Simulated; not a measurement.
TiOs, DFT, PBE, all-electron PAW with datasets made for the crystal, scalar-relativistic, run on 1 thread of Intel(R) Xeon(R) Platinum 8488C (Sapphire Rapids) on a shared host.

The cell is COD entry 1537945, as deposited and not checked against the literature; nothing was relaxed. The listed cell was then made from it by scaling, straining or moving an atom.

Command: `dft run input.yaml --threads 1 --pin off --max-ram 2048MiB --backend cpu --events-out ev --progress --plain --runs-dir out`

```yaml
crystal:
  lattice:
    - [3.0383732756, 0.0, 0.0]
    - [0.0, 3.0383732756, 0.0]
    - [0.0, 0.0, 3.0383732756]
  atoms:
    - { symbol: Ti, position: [0.5, 0.5, 0.5] }
    - { symbol: Os, position: [0.0, 0.0, 0.0] }
kpoints:
  mp_grid: { grid: [13, 13, 13] }
scf:
  occupations: { method: fermi_dirac, width: 0.03 }
hamiltonian:
  xc: pbe
  pseudopotentials: { kind: all_electron, datasets: crystal }
output:
  forces: true
  stress: true
  eigenvalues: true
  efg: { contact_densities: true }
```

(1) How large is the problem that the program sets up?

(2) Estimate the wall time and the peak memory.

(3) And the same cell and mesh by full-potential LAPW, asked for forces, stress, eigenvalues, on the same hardware?

(4) And the same cell and mesh by PAW with the default files, asked for forces, stress, eigenvalues, efg, on the same hardware?

Results:

(1) 84 irreducible k-points, 619 plane waves at Γ, 28 bands.

(2) 32 s of wall time for 11 SCF iterations, with a peak of 0.81 GiB. Times on shared machines scatter by tens of per cent.

(3) 39 s, peak memory 0.55 GiB.

(4) 4.1 s, peak memory 0.46 GiB.
